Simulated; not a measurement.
## La on a Zr site in ZrSiO4, calculated

Level of theory: PBE, collinear spin where a state has unpaired electrons to hold, scalar-relativistic; plane waves to 420 eV (PAW set soft_2), k-mesh 2×2×2.

The relaxed host crystal (Kohn–Sham gap 4.59 eV over the whole zone):

```
Zr Si O
1.0
    -3.33876    3.33876    3.01174
     3.33876   -3.33876    3.01174
     3.33876    3.33876   -3.01174
Zr Si O
2 2 8
Direct
  0.00000 0.00000 0.00000
  0.75000 0.25000 0.50000
  0.50000 0.50000 0.00000
  0.25000 0.75000 0.50000
  0.13591 0.31967 0.81624
  0.06967 0.75343 0.68376
  0.06967 0.38591 0.31624
  0.50343 0.31967 0.18376
  0.68033 0.49657 0.81624
  0.61409 0.93033 0.68376
  0.24657 0.93033 0.31624
  0.68033 0.86409 0.18376
```

Supercell of 36 atoms, rows of the matrix [[1,0,1],[0,-1,-1],[1,2,0]] times the cell vectors; La on a Zr site at (0.000, 0.000, 0.000) in fractions of the cell above. Atoms are relaxed at the host's cell; charged cells sit in a uniform background. The cell loses 1 of its 6 Zr, so this is a heavily doped crystal.

Distances from the La atom (Å), by shell of the perfect crystal:

```csv
shell,perfect crystal,charge 0,charge -1
4 O,2.15,2.24,2.23
4 O,2.28,2.46,2.49
2 Si,3.01,3.09,3.08
```

```tsv
charge	moment of the cell (μB)	moment on La (μB)	4f electrons on La	gap of the cell on the mesh (eV)	carriers
0	1.00	0.07	0.4	0.00	in a band of the host or near its edge
-1	0.00	0.00	–	3.96	none in the bands
```

On this mesh the host's own supercell has a gap of 4.62 eV.

At charge 0 a carrier lies in a band of the host or at its edge (levels aligned by the semicore states), so it isn't shown to be bound to the defect (semilocal functionals spread carriers too far and can miss a bound one), and no level is taken from that state.

Q: Where are the charge-transition levels, and which charge is stable?

A: No transition between neighbouring charges can be given. Lowest charge for a Fermi level at mid gap: -1, at the conduction band bottom: -1 (among the charges 0, -1). With the Fermi level at the valence band top the state -1 costs 4.41 eV, and 2.11 eV with the Fermi level at mid gap, which lies 2.30 eV above the valence band top; atoms are taken from and to the elements' standard states.

No formation energy is given for the neutral state, since the neutral cell holds a carrier in a band.

Relaxed cell at charge -1:

```
ZrSiO4 La_Zr charge -1
1.0
     0.0000    6.6775    0.0000
    -6.6775    0.0000    0.0000
     3.3388   -3.3388    9.0352
La Zr Si O
1 5 6 24
Direct
  0.3333 0.3333 0.6667
  0.9997 0.9997 0.9994
  0.6670 0.6670 0.3339
  0.5833 0.0833 0.1667
  0.2492 0.7492 0.4985
  0.9174 0.4174 0.8349
  0.5037 0.5037 0.0074
  0.1630 0.1630 0.3259
  0.8333 0.8333 0.6667
  0.0833 0.5833 0.1667
  0.7494 0.2494 0.4989
  0.4172 0.9172 0.8345
  0.2551 0.4507 0.9015
  0.9185 0.1040 0.2079
  0.5904 0.7728 0.5456
  0.0248 0.3378 0.0496
  0.6896 0.0064 0.3791
  0.3554 0.6837 0.7109
  0.0248 0.7118 0.0496
  0.6896 0.3727 0.3791
  0.3554 0.0271 0.7109
  0.2894 0.1040 0.2079
  0.9552 0.7728 0.5456
  0.6464 0.4507 0.9015
  0.5627 0.7482 0.1254
  0.2159 0.4116 0.4319
  0.8938 0.0763 0.7877
  0.3289 0.6419 0.2837
  0.9829 0.3112 0.6224
  0.6603 0.9771 0.9542
  0.9549 0.6419 0.2837
  0.6395 0.3112 0.6224
  0.2940 0.9771 0.9542
  0.2159 0.0203 0.4319
  0.8938 0.7114 0.7877
  0.5627 0.3772 0.1254
```

Caveats: semilocal functionals make gaps too small, which shifts levels too; small supercell, so energies and levels can be off by tenths of an eV; the atoms kept the symmetry of the start, so a distorted state could lie lower.

Time and hardware: 6 of the runs behind this took 4.2 to 66 s of wall time each (median 21 s), on 8 threads of Arm Neoverse V1. Among them: PBE single point (36 atoms), 4.2 s; PBE cell relaxation (12 atoms), 19 s; PBE relaxation (2 runs, 36 atoms), 23 to 52 s each; PBE phonon run, 66 s. Launch command: `dft run input.yaml --threads 8 --pin off --max-ram 16384MiB --backend cpu --events-out ev --progress --plain --runs-dir out`. Each time covers all that its run computed. The machines were shared with other jobs. The program was a development build.
